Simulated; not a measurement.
NaGdS2, 4 atoms in the cell. It takes space group R-3m (No. 166, trigonal). Conventional cell: a = 4.014 Å, b = 4.014 Å, c = 19.878 Å, α = 90.00°, β = 90.00°, γ = 120.00°. Around Gd (site symmetry -3m) lie 6 S at 2.77 Å. S (site symmetry 3m) is surrounded by 3 Gd at 2.77 Å and 3 Na at 2.93 Å. Na (site symmetry -3m) is surrounded by 6 S at 2.93 Å. 

| Item | Value |
| --- | --- |
| Program | unnamed code |
| Task | band structure |
| Functional | PBEsol |
| Potentials or basis | built-in PAW |
| Cutoff | 420 eV (not typed: the program's choice for these potentials) |
| k mesh | 8 × 8 × 8 |
| Occupations | fermi-dirac, width 0.05 eV |
| Spin | collinear spin, ferromagnetic start |
| Starting moments | [7.0, 0.0, 0.0, 0.0] μB |
| Path | [["G", "L", "B1"], ["B", "Z", "G", "X"], ["Q", "F", "P1", "Z"], ["L", "P"]] |
| Points for each segment of the path | 14 |

Potentials or basis: built-in PAW.

Run with:

```sh
$ dft run input.yaml --threads 2 --pin off --max-ram 5632MiB --backend cpu --events-out ev --progress --plain --runs-dir out
```

Hardware: 2 threads of Intel(R) Xeon(R) Processor @ 2.50GHz (Skylake/Cascade Lake) (shared host).

Problem. Estimate the wall time of this run.

Solution. Run time: 43 s on 2 threads of Intel(R) Xeon(R) Processor @ 2.50GHz (Skylake/Cascade Lake) (shared host), peak memory 0.61 GiB. Counts: scf iterations 10, plane waves 1799, k points 65, bands 30.
